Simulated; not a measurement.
# Cd2TeSe: the cell at several levels of theory, part 2 of 2

Plane waves.

## Step 4: PBEsol: cell and atoms

The cell of step 2 is the starting point.

input.yaml

```yaml
crystal:
  lattice:
    - [4.5378127747, 0.0, 0.0]
    - [0.0, 4.5378127747, 0.0]
    - [0.0, 0.0, 6.3900575484]
  atoms:
    - { symbol: Cd, position: [0.5, 0.0, 0.7671216223] }
    - { symbol: Cd, position: [0.0, 0.5, 0.2328783777] }
    - { symbol: Te, position: [0.0, 0.0, 0.5] }
    - { symbol: Se, position: [0.5, 0.5, 0.0] }
kpoints:
  mp_grid: { grid: [6, 6, 4] }
hamiltonian:
  xc: pbesol
scf:
  occupations: { method: fermi_dirac, width: 0.02 }
relax:
  f_tol: 0.005
  cell: {}
```

Command:

```console
dft run input.yaml --threads 2 --pin off --max-ram 2211MiB --backend cpu --events-out ev --progress --plain --runs-dir out
```

Log:

```text
Warning: RAYON_NUM_THREADS=2 ignored (pool sized by the plan → 2); use --threads N
Engine: dft, aarch64-unknown-linux-gnu
Pseudopotentials: kind: paw
Pseudopotential: Cd, paw, valence charge 20, recommended cutoff 420 eV (normal), Cd.paw
Pseudopotential: Te, paw, valence charge 16, recommended cutoff 420 eV (normal), Te.paw
Pseudopotential: Se, paw, valence charge 16, recommended cutoff 420 eV (normal), Se.paw
Functional definition: PBEsol
  exchange = pbesol_x
  correlation = pbesol_c
Crystal: 4 atoms, lattice volume = 131.582 Å³
Basis set: ecut = 420 eV, 2541 PW (Γ), exchange–correlation on 64×64×90 points (8 copies of the dense FFT grid, shifted against one another)
Bands: 44, of which v1, the nominal top of the filled ones, is band 36 counted from 1 (35 counted from 0)
Symmetry: 8 space group operations
Space group: P-4m2 (ITA 115), of the structure as read, at distance tolerance 5.1e-5 Å
k-points: 30 of 144 (time reversal used)
Non-local potential: Cd, projectors of the file, l = 0: 3, l = 1: 2, l = 2: 2, l = 3: 1
Non-local potential: Te, projectors of the file, l = 0: 2, l = 1: 2, l = 2: 2, l = 3: 2
Non-local potential: Se, projectors of the file, l = 0: 2, l = 1: 2, l = 2: 3, l = 3: 1
PAW form: soft (Blöchl's): semilocal exchange-correlation on the pseudo side does not see the compensation charge
PAW frozen core: Cd, regenerated for the run's functional, and the local potential with it (the file was generated under x = pbe(κ = 0.804, μ = 0.2195149727645171), c = pbe(β = 0.06672455060314922))
PAW frozen core: Te, regenerated for the run's functional, and the local potential with it (the file was generated under x = pbe(κ = 0.804, μ = 0.2195149727645171), c = pbe(β = 0.06672455060314922))
PAW frozen core: Se, regenerated for the run's functional, and the local potential with it (the file was generated under x = pbe(κ = 0.804, μ = 0.2195149727645171), c = pbe(β = 0.06672455060314922))
PAW one-centre angular grid: Cd, 590 points (default); XC on 64 Gauss nodes
PAW one-centre angular grid: Te, 590 points (default); XC on 64 Gauss nodes
PAW one-centre angular grid: Se, 590 points (default); XC on 64 Gauss nodes
Initial density: superposition of atomic densities (neutral atoms: chi_scale 0, normalization atom), corrected by the library's trained network
Initial wavefunctions: pseudopotential atomic-orbital guess
Functional: x = pbesol(κ = 0.804, μ = 0.12345679012345678), c = pbesol(β = 0.046)
SCF iter   1: F=—  HF=-28695.644364 eV  |F-HF|=—  |Δ(HF+E_count)|=         —  Δρ=3.98e-3  dr2=2.79e-2  ethr=1.77e-3  ⟨swp⟩=7.5  Hψ=5271  notcnv=0  defer=2
preconditioner: auto → Resta (q_TF=auto, 2.467 Å⁻¹)  ε∞=3.9  [insulator: Δε(μ)=0.263 eV  Ē_g=11.390 eV  σ=0.020 eV  W_gap=1.00  n_scr=36 (ndim 8)  ℏωp=19.4 eV  f_vac=0.212  D(μ)=0.00/eV (n_scr^D=0)  ε∞_Penn≈3.9]
SCF iter   2: F=—  HF=-28695.637010 eV  |F-HF|=—  |Δ(HF+E_count)|=   7.35e-3  Δρ=1.54e-3  dr2=5.38e-3  ethr=3.87e-5  ⟨swp⟩=2.2  Hψ=2259  notcnv=0  defer=84
SCF iter   3: F=—  HF=-28695.636238 eV  |F-HF|=—  |Δ(HF+E_count)|=   7.72e-4  Δρ=4.77e-4  dr2=5.45e-4  ethr=7.47e-6  ⟨swp⟩=2.0  Hψ=1902  notcnv=0  defer=84
SCF iter   4: F=—  HF=-28695.636461 eV  |F-HF|=—  |Δ(HF+E_count)|=   2.23e-4  Δρ=1.90e-4  dr2=8.75e-5  ethr=7.57e-7  ⟨swp⟩=2.0  Hψ=1868  notcnv=0  defer=84
SCF iter   5: F=—  HF=-28695.636588 eV  |F-HF|=—  |Δ(HF+E_count)|=   1.28e-4  Δρ=7.11e-5  dr2=1.12e-5  ethr=1.22e-7  ⟨swp⟩=2.0  Hψ=1771  notcnv=0  defer=84
SCF iter   6: F=—  HF=-28695.636603 eV  |F-HF|=—  |Δ(HF+E_count)|=   1.46e-5  Δρ=3.02e-5  dr2=1.38e-6  ethr=1.55e-8  ⟨swp⟩=2.0  Hψ=2077  notcnv=0  defer=84
SCF iter   7: F=—  HF=-28695.636604 eV  |F-HF|=—  |Δ(HF+E_count)|=   1.67e-6  Δρ=1.09e-5  dr2=1.51e-7  ethr=1.91e-9  ⟨swp⟩=2.1  Hψ=2249  notcnv=0  defer=84
SCF iter   8: F=-28695.636605 eV  HF=-28695.636605 eV  |F-HF|=3.38e-8  |Δ(HF+E_count)|=   1.80e-7  Δρ=2.68e-6  dr2=1.36e-8  ethr=1.39e-10  ⟨swp⟩=4.7  Hψ=4230  notcnv=0
SCF 1 converged in 8 iterations: F = -28695.636605 eV  dr2 = 1.36e-8
relax step   1: F+E_penalty+E_count = -28695.63660456 eV  Δ(F+E_penalty+E_count) = +0.000e0 eV  max|allowed force component| = 9.683e-3 eV/Å  Δτ_max = 0.0000 Å  P = -2.323 GPa  Ω = 131.582 Å³  (8 SCF iters, dr2 threshold 1.00e-7 eV, accepted)
Crystal: 4 atoms, lattice volume = 120.898 Å³
Basis set: ecut = 420 eV, 2397 PW (Γ), exchange–correlation on 64×64×90 points (8 copies of the dense FFT grid, shifted against one another)
Initial density: handed on by an earlier stage of this run
Initial wavefunctions: those handed on with the density
iter 1 solved again at ethr=2.03e-5 eV; its pass at ethr=3.10e-3 eV (dr2=1.46e-2 eV) is discarded
SCF iter   1: F=—  HF=-28695.684093 eV  |F-HF|=—  |Δ(HF+E_count)|=         —  Δρ=2.42e-3  dr2=1.47e-2  ethr=2.03e-5  ⟨swp⟩=2.9  Hψ=6790  notcnv=0
preconditioner: auto → Resta (q_TF=auto, 2.503 Å⁻¹)  ε∞=4.0  [insulator: Δε(μ)=0.489 eV  Ē_g=11.788 eV  σ=0.020 eV  W_gap=1.00  n_scr=36 (ndim 8)  ℏωp=20.3 eV  f_vac=0.173  D(μ)=0.00/eV (n_scr^D=0)  ε∞_Penn≈4.0]
SCF iter   2: F=—  HF=-28695.680625 eV  |F-HF|=—  |Δ(HF+E_count)|=   3.47e-3  Δρ=1.16e-3  dr2=2.87e-3  ethr=2.03e-5  ⟨swp⟩=2.5  Hψ=1670  notcnv=0
SCF iter   3: F=—  HF=-28695.679973 eV  |F-HF|=—  |Δ(HF+E_count)|=   6.52e-4  Δρ=3.83e-4  dr2=2.69e-4  ethr=3.99e-6  ⟨swp⟩=2.1  Hψ=2398  notcnv=0
SCF iter   4: F=—  HF=-28695.680004 eV  |F-HF|=—  |Δ(HF+E_count)|=   3.12e-5  Δρ=1.61e-4  dr2=6.27e-5  ethr=3.74e-7  ⟨swp⟩=2.0  Hψ=2154  notcnv=0
SCF iter   5: F=—  HF=-28695.680032 eV  |F-HF|=—  |Δ(HF+E_count)|=   2.76e-5  Δρ=5.72e-5  dr2=4.40e-6  ethr=8.71e-8  ⟨swp⟩=2.0  Hψ=1860  notcnv=0
SCF iter   6: F=-28695.680039 eV  HF=-28695.680039 eV  |F-HF|=2.55e-7  |Δ(HF+E_count)|=   6.73e-6  Δρ=1.58e-5  dr2=3.57e-7  ethr=5.56e-10  ⟨swp⟩=3.0  Hψ=5213  notcnv=0
SCF 2 converged in 6 iterations: F = -28695.680039 eV  dr2 = 3.57e-7
relax step   2: F+E_penalty+E_count = -28695.68003881 eV  Δ(F+E_penalty+E_count) = -4.343e-2 eV  max|allowed force component| = 1.054e-1 eV/Å  Δτ_max = 0.0092 Å  P = +1.354 GPa  Ω = 120.898 Å³  energy of the carried Pulay correction = +1.771e-3 eV  (6 SCF iters, dr2 threshold 4.00e-7 eV, accepted)
Crystal: 4 atoms, lattice volume = 124.565 Å³
Basis set: ecut = 420 eV, 2461 PW (Γ), exchange–correlation on 64×64×90 points (8 copies of the dense FFT grid, shifted against one another)
iter 1 solved again at ethr=2.89e-6 eV; its pass at ethr=3.10e-3 eV (dr2=2.08e-3 eV) is discarded
SCF iter   1: F=—  HF=-28695.694610 eV  |F-HF|=—  |Δ(HF+E_count)|=         —  Δρ=1.19e-3  dr2=2.12e-3  ethr=2.89e-6  ⟨swp⟩=2.5  Hψ=6793  notcnv=0
preconditioner: auto → Resta (q_TF=auto, 2.490 Å⁻¹)  ε∞=3.9  [insulator: Δε(μ)=0.390 eV  Ē_g=11.649 eV  σ=0.020 eV  W_gap=1.00  n_scr=36 (ndim 8)  ℏωp=20.0 eV  f_vac=0.191  D(μ)=0.00/eV (n_scr^D=0)  ε∞_Penn≈3.9]
SCF iter   2: F=—  HF=-28695.694094 eV  |F-HF|=—  |Δ(HF+E_count)|=   5.16e-4  Δρ=5.42e-4  dr2=3.92e-4  ethr=2.89e-6  ⟨swp⟩=2.7  Hψ=1925  notcnv=0
SCF iter   3: F=—  HF=-28695.694025 eV  |F-HF|=—  |Δ(HF+E_count)|=   6.90e-5  Δρ=1.44e-4  dr2=3.70e-5  ethr=5.44e-7  ⟨swp⟩=2.2  Hψ=2118  notcnv=0
SCF iter   4: F=—  HF=-28695.694031 eV  |F-HF|=—  |Δ(HF+E_count)|=   6.02e-6  Δρ=5.18e-5  dr2=8.24e-6  ethr=5.14e-8  ⟨swp⟩=2.0  Hψ=2160  notcnv=0
SCF iter   5: F=—  HF=-28695.694034 eV  |F-HF|=—  |Δ(HF+E_count)|=   3.21e-6  Δρ=2.24e-5  dr2=7.42e-7  ethr=1.14e-8  ⟨swp⟩=2.0  Hψ=2160  notcnv=0
SCF iter   6: F=-28695.694035 eV  HF=-28695.694035 eV  |F-HF|=1.03e-8  |Δ(HF+E_count)|=   1.24e-6  Δρ=8.05e-6  dr2=7.02e-8  ethr=5.56e-10  ⟨swp⟩=4.8  Hψ=4214  notcnv=0
SCF 3 converged in 6 iterations: F = -28695.694035 eV  dr2 = 7.02e-8
relax step   3: F+E_penalty+E_count = -28695.69403517 eV  Δ(F+E_penalty+E_count) = -1.400e-2 eV  max|allowed force component| = 1.993e-2 eV/Å  Δτ_max = 0.0146 Å  P = -0.135 GPa  Ω = 124.565 Å³  energy of the carried Pulay correction = +1.145e-3 eV  (6 SCF iters, dr2 threshold 4.00e-7 eV, accepted)
Crystal: 4 atoms, lattice volume = 124.233 Å³
iter 1 solved again at ethr=6.07e-8 eV; its pass at ethr=3.10e-3 eV (dr2=4.37e-5 eV) is discarded
SCF iter   1: F=—  HF=-28695.694289 eV  |F-HF|=—  |Δ(HF+E_count)|=         —  Δρ=1.69e-4  dr2=2.58e-5  ethr=6.07e-8  ⟨swp⟩=3.0  Hψ=6239  notcnv=0
preconditioner: auto → Resta (q_TF=auto, 2.491 Å⁻¹)  ε∞=3.9  [insulator: Δε(μ)=0.404 eV  Ē_g=11.662 eV  σ=0.020 eV  W_gap=1.00  n_scr=36 (ndim 8)  ℏωp=20.0 eV  f_vac=0.187  D(μ)=0.00/eV (n_scr^D=0)  ε∞_Penn≈3.9]
SCF iter   2: F=—  HF=-28695.694295 eV  |F-HF|=—  |Δ(HF+E_count)|=   5.90e-6  Δρ=7.68e-5  dr2=4.73e-6  ethr=3.59e-8  ⟨swp⟩=2.0  Hψ=1620  notcnv=0
SCF iter   3: F=—  HF=-28695.694294 eV  |F-HF|=—  |Δ(HF+E_count)|=   1.06e-6  Δρ=1.70e-5  dr2=4.42e-7  ethr=6.57e-9  ⟨swp⟩=2.0  Hψ=1760  notcnv=0
SCF iter   4: F=—  HF=-28695.694294 eV  |F-HF|=—  |Δ(HF+E_count)|=   6.33e-8  Δρ=4.75e-6  dr2=7.92e-8  ethr=6.14e-10  ⟨swp⟩=2.0  Hψ=2160  notcnv=0
SCF iter   5: F=-28695.694294 eV  HF=-28695.694294 eV  |F-HF|=1.11e-8  |Δ(HF+E_count)|=   2.13e-8  Δρ=2.50e-6  dr2=9.65e-9  ethr=7.24e-11  ⟨swp⟩=4.4  Hψ=4240  notcnv=0
SCF 4 converged in 5 iterations: F = -28695.694294 eV  dr2 = 9.65e-9
relax step   4: F+E_penalty+E_count = -28695.69429368 eV  Δ(F+E_penalty+E_count) = -2.585e-4 eV  max|allowed force component| = 7.958e-4 eV/Å  Δτ_max = 0.0027 Å  P = -0.009 GPa  Ω = 124.233 Å³  energy of the carried Pulay correction = +1.201e-3 eV  (5 SCF iters, dr2 threshold 5.21e-8 eV, accepted)
Basis set: ecut = 420 eV, 2461 PW (Γ), exchange–correlation on 60×60×90 points (8 copies of the dense FFT grid, shifted against one another)
Initial wavefunctions: pseudopotential atomic-orbital guess (no wavefunctions were taken with the density)
iter 1 solved again at ethr=2.28e-7 eV; its pass at ethr=3.10e-3 eV (dr2=1.64e-4 eV) is discarded
SCF iter   1: F=—  HF=-28695.693051 eV  |F-HF|=—  |Δ(HF+E_count)|=         —  Δρ=9.32e-5  dr2=1.79e-6  ethr=2.28e-7  ⟨swp⟩=3.6  Hψ=8818  notcnv=0
preconditioner: auto → Resta (q_TF=auto, 2.491 Å⁻¹)  ε∞=3.9  [insulator: Δε(μ)=0.404 eV  Ē_g=11.661 eV  σ=0.020 eV  W_gap=1.00  n_scr=36 (ndim 8)  ℏωp=20.0 eV  f_vac=0.187  D(μ)=0.00/eV (n_scr^D=0)  ε∞_Penn≈3.9]
SCF iter   2: F=—  HF=-28695.693009 eV  |F-HF|=—  |Δ(HF+E_count)|=   4.15e-5  Δρ=4.38e-5  dr2=4.64e-7  ethr=2.49e-9  ⟨swp⟩=2.0  Hψ=2355  notcnv=0
SCF iter   3: F=—  HF=-28695.693010 eV  |F-HF|=—  |Δ(HF+E_count)|=   3.24e-7  Δρ=1.20e-5  dr2=3.25e-8  ethr=6.45e-10  ⟨swp⟩=2.9  Hψ=2347  notcnv=0
SCF iter   4: F=—  HF=-28695.693010 eV  |F-HF|=—  |Δ(HF+E_count)|=   2.28e-8  Δρ=1.02e-6  dr2=7.20e-10  ethr=4.52e-11  ⟨swp⟩=2.6  Hψ=2203  notcnv=0
SCF iter   5: F=—  HF=-28695.693010 eV  |F-HF|=—  |Δ(HF+E_count)|=  6.69e-10  Δρ=3.31e-7  dr2=1.86e-10  ethr=1.00e-12  ⟨swp⟩=2.0  Hψ=2145  notcnv=0
SCF iter   6: F=-28695.693010 eV  HF=-28695.693010 eV  |F-HF|=1.46e-11  |Δ(HF+E_count)|=  1.96e-10  Δρ=9.80e-8  dr2=2.97e-11  ethr=1.00e-12  ⟨swp⟩=3.9  Hψ=4871  notcnv=0
SCF 5 converged in 6 iterations: F = -28695.693010 eV  dr2 = 2.97e-11
relax step   5: F+E_penalty+E_count = -28695.69300958 eV  Δ(F+E_penalty+E_count) = +1.284e-3 eV  max|allowed force component| = 8.909e-4 eV/Å  Δτ_max = 0.0000 Å  P = -0.008 GPa  Ω = 124.233 Å³  stress off target by 1.08e-2 GPa  SCF on the basis re-selected at this cell (its energy is not comparable with the rows above)  (6 SCF iters)
basis re-selected at this cell: Δ(F+E_penalty+E_count) = +1.284e-3 eV, ΔP = +0.001 GPa vs the last step (what re-selecting the basis moved, of the pressure what is left beyond the Pulay correction that the steps carried, after the strain that the cell walked since its last selection, with what the two solves' SCF thresholds leave and, on support functions, any second-order correction that the steps lacked; it is no measure of the basis error at this ecutwfc). The dense FFT grid was sized anew with the basis: this SCF ran on 30×30×45 points, the steps before it on 32×32×45, so part of this shift can come from that change (see relax.cell in the input reference). This SCF's stress stands 1.08e-2 GPa from its target on what of the cell is left free (relax.cell.stress_tol is 5.00e-2 GPa) and its largest allowed force component is 8.91e-4 eV/Å (relax.f_tol is 5.00e-3 eV/Å): within both
SCF converged after 6 iterations
Free energy (F): -28695.693010 eV
Harris-Foulkes:  -28695.693010 eV  (|F-HF|=1.46e-11)
Internal energy: -28695.693009 eV  (E = F + TS)
E sigma→0 (E₀):  -28695.693009 eV
Entropy (-TS):   -0.000000 eV (-0.000 meV/atom)
Fermi energy:    7.597543 eV
--- Per-component energies (eV) ---
  E_band       = -1689.144960
  E_kinetic    = 1309.160701
  E_local      = -11855.875926  (includes V_loc(G=0)·N_el)
  E_nonlocal   = -827.117976
  E_hartree    = 5785.501777
  E_xc         = -577.059376
  E_vxc        = -643.641719  (∫ρ·V_xc dr)
  E_paw        = -14480.869564  (= ΣΔE_a)
  E_vpaw       = -1242.672652  (= ΣTr[D̂ρ^β])
  E_aug_tail   = -0.000759  (compensation charges beyond the density's cutoff)
  E_ewald      = -8051.499072
  E_core_change = 2.067185  (= ΣΔE_core)
  E_smearing   = -0.000000  (= −TS)
  E_closure    = -0.000000  (closes the sum)
  Σ components = -28695.693010   (vs F -28695.693010, Δ=0.00e0)
--- Forces (eV/Å), atoms counted from 1 ---
  atom   1  Cd     0.00000000    -0.00000000     0.00089087
  atom   2  Cd     0.00000000    -0.00000000    -0.00089087
  atom   3  Te    -0.00000000     0.00000000     0.00000000
  atom   4  Se    -0.00000000     0.00000000     0.00000000
  max |Σ_I F_I| component: 1.03e-16 eV/Å
--- Stress (GPa, compression-positive) ---
       -0.006467      -0.000000      -0.000000
       -0.000000      -0.006467      -0.000000
       -0.000000      -0.000000      -0.010752
  P = ⅓ Tr σ = -0.0079 GPa (-0.079 kbar)
--- Relaxed structure (4 steps of the walk, 4 accepted, 1 SCFs on fresh bases) ---
  F+E_penalty+E_count = -28695.69300958 eV   max|allowed force component| = 8.909e-4 eV/Å   (the final SCF, on the basis selected at the relaxed cell)
  cell:  # Å, volume = 124.2332 Å³
    - [4.452660270704291, -3.2217291434025e-34, -6.873022172592001e-34]
    - [-3.2217291434025e-34, 4.452660270704291, 0.0]
    - [-9.678452901176738e-34, 0.0, 6.266116108247871]
  atoms:
    - { symbol: Cd, position: [0.5, -5.345529420184391e-51, 0.7675454435871623] }
    - { symbol: Cd, position: [1.8303031212474485e-34, 0.5, 0.23245455641283747] }
    - { symbol: Te, position: [1.6180940637115126e-34, -2.0590230357872116e-84, 0.5] }
    - { symbol: Se, position: [0.5, 0.5, 0.0] }
```

Wall time 32 s (2 threads of Arm Neoverse V1, shared host); peak memory 0.46 GiB.

Ionic steps:

```
step  energy change (meV/atom)  largest force (eV/Å)  pressure (GPa)  volume (Å³/atom)
   1                       0.0                0.0097           -2.32            32.896
   2                     -10.9                0.1054            1.35            30.225
   3                     -14.4                0.0199           -0.14            31.141
   4                     -14.4                0.0008           -0.01            31.058
   5                     -14.1                0.0009           -0.01            31.058
```

Step 5 solves the same cell on a plane-wave basis chosen anew, so the energy can jump there without a move.

The table lists every geometry solved, with passes on a fresh basis, whose energies don't compare exactly with the rows above.

|  | before | after | change |
| --- | --- | --- | --- |
| a (Å) | 4.538 | 4.453 | -1.88 % |
| c (Å) | 6.390 | 6.266 | -1.94 % |
| volume (Å³/atom) | 32.896 | 31.058 | -5.59 % |
| shortest distance (Å) | 2.713 | 2.660 | -1.95 % |
| space group | P-4m2 | P-4m2 | same |

## Step 5: The cells side by side

This closing draws on all 2 parts.

```
 level  a (Å)  c (Å)  volume (Å³/atom)  space group  SCF geometries
   PBE  4.538  6.390            32.896        P-4m2               5
r2SCAN  4.496  6.324            31.954        P-4m2               5
PBEsol  4.453  6.266            31.058        P-4m2               5
```

From the start to the first minimum the volume moved by +2.7 %. The volume runs from PBEsol (least) to PBE (most), a spread of 5.9 %, or 1.9 % in length if all axes shared it alike.
